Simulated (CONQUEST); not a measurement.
# TaS2 (P-3m1) in CONQUEST: equation of state, part 2 of 2

CONQUEST 1.3. Earlier steps stand in the parts before.

## Step 5: Equation of state, PBEsol, 18.98 Å³/atom

The input, Conquest_input:

```
IO.Title TaS2
IO.Coordinates coords.dat
IO.FractionalAtomicCoords T
IO.Iprint 2
IO.Iprint_init 1
General.NumberOfSpecies 2
General.PseudopotentialType hamann
AtomMove.TypeOfRun static
AtomMove.FullStress T
Grid.PointsAlongX 32
Grid.PointsAlongY 60
Grid.PointsAlongZ 60
DM.SolutionMethod diagon
Diag.MPMesh T
Diag.GammaCentred T
Diag.MPMeshX 8
Diag.MPMeshY 5
Diag.MPMeshZ 5
Diag.kT 0.00183747
minE.SCTolerance 1e-6
SC.MaxIters 100
IO.AtomChargeOutput T
%block ChemicalSpeciesLabel
1 180.950 Ta
2 32.070 S
%endblock
```

The input, coords.dat:

```
    6.3305825175     0.0000000000     0.0000000000
    0.0000000000    10.9648905611     0.0000000000
    0.0000000000     0.0000000000    11.0737950903
6
  0.0000000000   0.0000000000   0.0000000000 1 T T T
  0.5000000000   0.5000000000   0.0000000000 1 T T T
  0.0000000000   0.3333333330   0.2500000000 2 T T T
  0.5000000000   0.8333333330   0.2500000000 2 T T T
  0.0000000000   0.6666666670   0.7500000000 2 T T T
  0.5000000000   0.1666666670   0.7500000000 2 T T T
```

Potentials or basis: PseudoDojo NC PBEsol, DZP, grid of 32 × 60 × 60 points.

On the command line:

```console
$ OMP_NUM_THREADS=1 Conquest
```

Standard output:

```text
Simulation cell dimensions:     6.3306 a0 x    10.9649 a0 x    11.0738 a0

      Atomic coordinates (a0)
         Atom         X         Y         Z  Species
            1    0.0000    0.0000    0.0000        1
            2    3.1653    5.4824    0.0000        1
            3    0.0000    3.6550    2.7684        2
            4    3.1653    9.1374    2.7684        2
            5    0.0000    7.3099    8.3053        2
            6    3.1653    1.8275    8.3053        2

         Monkhorst-Pack mesh:   8 x   5 x   5 gamma-centred
        This calculation includes non-local pseudopotentials,
         with a maximum core radius of      7.69991177

    Job title: TaS2
    Job to be run: static calculation

[... 5 lines left out ...]
      Using Fermi-Dirac smearing

    Integration grid size:     32 x   60 x   60

    Integration grid spacing:  0.198 a0 x 0.183 a0 x 0.185 a0

    Number of species:  2
    --------------------------------------------------------
    |   #  mass (au)  Charge (e)  SF Rad (a0)  NSF  Label  |
    --------------------------------------------------------
    |   1    180.950      13.000        7.913   19  Ta     |
    |   2     32.070       6.000        6.331   13  S      |
    --------------------------------------------------------
          SCF tolerance:                 0.00000100
          SCF iterations:               100

    LibXC version:  6. 2. 2
    Using the GGA functional Perdew, Burke & Ernzerhof SOL
    Using the GGA functional Perdew, Burke & Ernzerhof SOL

           radial cut-off to be used is taken to be max PAO cut-off radius for this species:    7.699912

           greatest ang. mom. for making density from PAOs:  2

           radial cut-off to be used is taken to be max PAO cut-off radius for this species:    6.083497

           greatest ang. mom. for making density from PAOs:  2
    Minimum blocs/proc is     1800. Maximum blocs/proc is     1800
    set_atom_dens: In set_atomic_density, electrons :      50.000000000000
 matrix_size & matrix_size_padH =           90          90

    Screened ion int: energy:    -122.654468921922 Ha

    new_SC_potl: Starting.  Tolerance:  0.10000E-05

    PulayMixSC: Starting Pulay mixing, A_up =  0.500 A_dn =  0.500
    PulayMixSC: Spin non-polarised calculation.
          Harris-Foulkes Energy            :      -174.446195897113512 Ha
          GroundState Energy (E-(1/2)TS)   :      -174.446512412206459 Ha
          Free Energy (E-TS)               :      -174.446828927299379 Ha
          DFT Total Energy                 :      -174.326162358658422 Ha
          Total number of electrons        :        50.000000000000021
    PulayMixSC: Pulay iteration     1 residual:              0.27215E-02
          Harris-Foulkes Energy            :      -174.437447500813221 Ha
          GroundState Energy (E-(1/2)TS)   :      -174.437996003316329 Ha
          Free Energy (E-TS)               :      -174.438544505819436 Ha
          DFT Total Energy                 :      -174.273565296724115 Ha
          Total number of electrons        :        50.000031766673168
    PulayMixSC: Pulay iteration     2 residual:              0.21633E-02
          Harris-Foulkes Energy            :      -174.413790066604662 Ha
          GroundState Energy (E-(1/2)TS)   :      -174.414200828042794 Ha
          Free Energy (E-TS)               :      -174.414611589480927 Ha
          DFT Total Energy                 :      -174.376361102871556 Ha
          Total number of electrons        :        50.000040570080820
    PulayMixSC: Pulay iteration     3 residual:              0.10323E-02
          Harris-Foulkes Energy            :      -174.406202285545021 Ha
          GroundState Energy (E-(1/2)TS)   :      -174.406699683608565 Ha
          Free Energy (E-TS)               :      -174.407197081672138 Ha
          DFT Total Energy                 :      -174.404433321267987 Ha
          Total number of electrons        :        50.000052224755933
    PulayMixSC: Pulay iteration     4 residual:              0.28980E-03
          Harris-Foulkes Energy            :      -174.405817917756622 Ha
          GroundState Energy (E-(1/2)TS)   :      -174.406313936060428 Ha
          Free Energy (E-TS)               :      -174.406809954364235 Ha
          DFT Total Energy                 :      -174.405802575177290 Ha
          Total number of electrons        :        50.000063315110943
    PulayMixSC: Pulay iteration     5 residual:              0.35921E-04
          Harris-Foulkes Energy            :      -174.405812563662209 Ha
          GroundState Energy (E-(1/2)TS)   :      -174.406308323775562 Ha
          Free Energy (E-TS)               :      -174.406804083888915 Ha
          DFT Total Energy                 :      -174.405807595549902 Ha
          Total number of electrons        :        50.000063097769804
    PulayMixSC: Pulay iteration     6 residual:              0.14548E-04
          Harris-Foulkes Energy            :      -174.405810313922416 Ha
          GroundState Energy (E-(1/2)TS)   :      -174.406306365786378 Ha
          Free Energy (E-TS)               :      -174.406802417650340 Ha
          DFT Total Energy                 :      -174.405810289081529 Ha
          Total number of electrons        :        50.000063403745372
    PulayMixSC: Pulay iteration     7 residual:              0.15613E-05
          Harris-Foulkes Energy            :      -174.405810491033975 Ha
          GroundState Energy (E-(1/2)TS)   :      -174.406306574842887 Ha
          Free Energy (E-TS)               :      -174.406802658651799 Ha
          DFT Total Energy                 :      -174.405810487432632 Ha
          Total number of electrons        :        50.000061976956218
    PulayMixSC: Pulay iteration     8 residual:              0.45097E-06
    PulayMixSC: Reached SCF tolerance of  0.45097E-06 after      8 iterations
      | Number of electrons      =        50.000062
      |* band energy as 2Tr[K.H] =       -42.910021249023245 Ha
      |  screened ion-ion energy =      -122.654468921921932 Ha
      |  Ha correction           =         0.634972729112477 Ha
      |  XC correction           =        -9.476287426273828 Ha
      | GS Energy as E-(1/2)TS   =      -174.406306574842887 Ha
      | Free Energy as E-TS      =      -174.406802658651799 Ha
      |* Harris-Foulkes energy   =      -174.405810491033975 Ha
      |* DFT total energy        =      -174.405810487432632 Ha
      |  estimated accuracy      =        -0.000000003601343 Ha

    force: Forces on atoms (Ha/a0)
    force:  Atom   X              Y              Z
    force:     1  -0.0000000000   0.0000000000   0.0000000000
    force:     2  -0.0000000000   0.0000000000  -0.0000000000
    force:     3  -0.0000000002  -0.0000314303   0.0229167808
    force:     4  -0.0000000002  -0.0000314303   0.0229167808
    force:     5  -0.0000000000   0.0000314303  -0.0229167808
    force:     6  -0.0000000000   0.0000314303  -0.0229167808

    force: Maximum force :        0.02291678(Ha/a0) on atom         6 in z direction
    force: Force Residual:        0.01871149 Ha/a0
    force: Total stress:         -3.85978617    -0.00000002     0.00000002 GPa
                            -0.00000001    -3.81501973    -0.05446647
                             0.00000002    -0.05446648    -8.71647629
    force: Average pressure:      5.46376073 GPa

    force: Finished force
    get_E_and_F: Change in energy during last step of electronic optimisation: -0.17711E-06

    BIBLIOGRAPHY: Please consider citing the following references in the conquest.bib file

    CONQUEST:         Bowler2002pt, Miyazaki2004, Nakata2020
    Basis:            Bowler2019
    DM:               Bowler:2006xr
    Pseudopotentials: Hamann2013, Bowler2019
    XC references from LibXC:
```

What came out:

```yaml
Free_energy: -4745.8509 eV
Pressure: 5.5 GPa
Largest_force: 1.178 eV/Å
Band_gap_on_the_k_mesh: none (metal or under the smearing width)
Mulliken_charges: Ta +0.86; S -0.43 e
```

Caveat: Mulliken charges move with the basis; this functional lacks dispersion, which binds the layers, so the pressure and a relaxed spacing across them are unreliable; the basis of atomic orbitals isn't converged, which shifts pressures, moduli and gaps; forces of over 1 eV/Å show positions far from the minimum, so gaps and moduli don't describe the material at rest.

## Step 6: Equation of state, PBEsol, 19.36 Å³/atom (volume scaled by 1.02)

Conquest_input is that of step 5.

Changes to coords.dat since step 5:

```diff
@@ -1,4 +1,4 @@
-    6.3305825175     0.0000000000     0.0000000000
-    0.0000000000    10.9648905611     0.0000000000
-    0.0000000000     0.0000000000    11.0737950903
+    6.3725081268     0.0000000000     0.0000000000
+    0.0000000000    11.0375078466     0.0000000000
+    0.0000000000     0.0000000000    11.1471336189
 6
```

Potentials or basis: PseudoDojo NC PBEsol, DZP, grid of 32 × 60 × 60 points.

On the command line:

```console
$ OMP_NUM_THREADS=1 Conquest
```

Results (log left out):

```yaml
Free_energy: -4745.9058 eV
Pressure: 2.4 GPa
Largest_force: 0.839 eV/Å
Band_gap_on_the_k_mesh: none (metal or under the smearing width)
Mulliken_charges: Ta +0.85; S -0.42 e
```

Caveat: Mulliken charges move with the basis; this functional lacks dispersion, which binds the layers, so the pressure and a relaxed spacing across them are unreliable; the basis of atomic orbitals isn't converged, which shifts pressures, moduli and gaps.

## Step 7: Equation of state, PBEsol, 19.74 Å³/atom (volume scaled by 1.04)

Conquest_input is that of step 6.

Changes to coords.dat since step 6:

```diff
@@ -1,4 +1,4 @@
-    6.3725081268     0.0000000000     0.0000000000
-    0.0000000000    11.0375078466     0.0000000000
-    0.0000000000     0.0000000000    11.1471336189
+    6.4138892093     0.0000000000     0.0000000000
+    0.0000000000    11.1091819838     0.0000000000
+    0.0000000000     0.0000000000    11.2195196317
 6
```

On the command line:

```console
$ OMP_NUM_THREADS=1 Conquest
```

Results (log left out):

| Property | Result |
| --- | --- |
| Free energy | -4745.9196 eV |
| Pressure | -0.4 GPa |
| Largest force | 0.510 eV/Å |
| Band gap on the k mesh | none (metal or under the smearing width) |
| Mulliken charges | Ta +0.83; S -0.42 e |

Caveat: Mulliken charges move with the basis; this functional lacks dispersion, which binds the layers, so the pressure and a relaxed spacing across them are unreliable; the basis of atomic orbitals isn't converged, which shifts pressures, moduli and gaps.

## Step 8: Equation of state, PBEsol, 20.12 Å³/atom (volume scaled by 1.06)

Conquest_input is that of step 7.

Changes to coords.dat since step 7:

```diff
@@ -1,4 +1,4 @@
-    6.4138892093     0.0000000000     0.0000000000
-    0.0000000000    11.1091819838     0.0000000000
-    0.0000000000     0.0000000000    11.2195196317
+    6.4547431082     0.0000000000     0.0000000000
+    0.0000000000    11.1799430127     0.0000000000
+    0.0000000000     0.0000000000    11.2909834670
 6
```

On the command line:

```console
$ OMP_NUM_THREADS=1 Conquest
```

The run converged. Its results:

* Free energy: -4745.8972 eV
* Pressure: -2.7 GPa
* Largest force: 0.217 eV/Å
* Band gap on the k mesh: none (metal or under the smearing width)
* Mulliken charges: Ta +0.82; S -0.41 e

Caveat: Mulliken charges move with the basis; this functional lacks dispersion, which binds the layers, so the pressure and a relaxed spacing across them are unreliable; the basis of atomic orbitals isn't converged, which shifts pressures, moduli and gaps.

## Step 9: Equation of state, PBEsol

Potentials or basis: PseudoDojo NC PBEsol, DZP, grid of 32 × 60 × 60 points.

This step only gathers the single runs of the series.

Results:

```
Equilibrium volume                        : 19.69 Å³/atom
Bulk modulus at fixed shape and positions : 137 GPa
Pressure derivative of the bulk modulus   : 3.9
```

Energy against volume, from the lowest point:
```tsv
volume (Å³/atom)	energy (meV/atom)
17.845	86.93
18.225	52.94
18.605	28.27
18.984	11.46
19.364	2.30
19.744	0.00
20.123	3.73
```

Caveat: the DZP basis gives volumes some 2 % larger than converged bases do, and moduli off by several per cent; the cell was scaled at fixed shape and fractional positions, which overstates the stiffness of a crystal with free parameters, most of all of layers and chains; this functional lacks dispersion, which binds the layers, so the pressure and a relaxed spacing across them are unreliable; the basis of atomic orbitals isn't converged, which shifts pressures, moduli and gaps.
